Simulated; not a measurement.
GeSe:

```
Se Ge
1.0
     0.00000    2.80845    2.80845
     2.80845    0.00000    2.80845
     2.80845    2.80845    0.00000
Se Ge
1 1
Direct
  0.50000 0.50000 0.50000
  0.00000 0.00000 0.00000
```

Measurements of this composition are mostly on another form, of space group No. 62.

Base run:

- Program: an electronic-structure code
- Functional: PBEsol
- Potentials or basis: all-electron LAPW, scalar-relativistic
- Cutoff: 212 eV (chosen from the basis error)
- Basis error allowed: 0.001 eV/atom
- k mesh: 6 × 6 × 6
- Occupations: fermi-dirac, width 0.05 eV
- Spin: no spin polarisation

Its results: band gap on the k mesh 0.20 eV, direct; pressure -2.0 GPa.

**Question.** The run is repeated on the same cell with these changes: functional from PBEsol to PBE; k mesh from 6 × 6 × 6 to 8 × 8 × 8. What comes out?

**Answer.** Band gap on the k mesh 0.14 eV, direct; pressure 1.5 GPa.

Several settings changed at once, so the effect can't be laid on one alone.

Wall time of the runs with 2 atoms in the input: PBE single point, 8 s; PBEsol band structure, 8.2 s. They ran on one thread of Arm Neoverse V1. This isn't a like-for-like benchmark. The hosts were shared, and the program was a development build.
